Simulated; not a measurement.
## ⁶³Cu fingerprints of the forms of Li3CuS2

All values are calculated (DFT, PBE, plane waves and PAW, scalar-relativistic, 420 eV cutoff), not measured. Q(⁶³Cu) = -220.0 mb, I = 3/2. The cells come from the Materials Project (computed, not necessarily observed phases), with the atoms as given. Spin–orbit coupling is left out.

(1) Rank the structures by their largest ⁶³Cu |C_Q|, smallest first.
A. Pbcn, 24 atoms in the cell run; Cu site: 4 S at 2.37–2.41 Å
B. P2_1/c, 24 atoms in the cell run; Cu site: 2 S at 2.15–2.16 Å, angle 165°; also 1 S at 3.13 Å
C. I4_132, 24 atoms in the cell run; Cu site: 2 S at 2.14 Å, angle 180°

Results:

(1) A (6.67 MHz), B (44.0 MHz), C (52.0 MHz).

Cost: 3 timed runs behind this needed 26 s to 2.8 min of wall time each, on one thread of Arm Neoverse V1 or Intel Xeon 6975P-C (Granite Rapids). Shared hosts; development build.
